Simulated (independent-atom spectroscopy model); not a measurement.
**Electron backscattering and penetration of PdBr₂**

Material: PdBr₂, density 5.012 g/cm³ (from a DFT-relaxed cell). Simulated by single-scattering Monte Carlo in a thick homogeneous target (6000 tracks per energy, so values carry statistical noise): Dirac partial-wave elastic cross sections of free atoms and continuous slowing down by the Joy-Luo formula, without straggling or secondary electrons. Tracks are followed down to 3 % of the beam energy or 100 eV, whichever is larger.

Input settings:

```yaml
task: "sem"
elements: ["Pd", "Br"]
counts: [1, 2]
density: 5.012   # g/cm^3
beam_energy: [5, 7, 20]   # keV
tilt: 70   # deg
```

Beam tilt 70° from the normal.

| beam (keV) | backscatter coefficient | mean exit energy / beam energy | depth holding 99 % of tracks (nm) | median deposition depth (nm) | radius holding 90 % of exits (nm) |
| --- | --- | --- | --- | --- | --- |
| 5 | 0.61 | 0.80 | 180 | 41 | 110 |
| 7 | 0.62 | 0.81 | 290 | 70 | 180 |
| 20 | 0.62 | 0.83 | 1700 | 430 | 950 |

Run: 0.73 s of CPU time on 1 thread of Intel(R) Xeon(R) Processor @ 2.60GHz (shared host), peak memory 0.87 GiB.
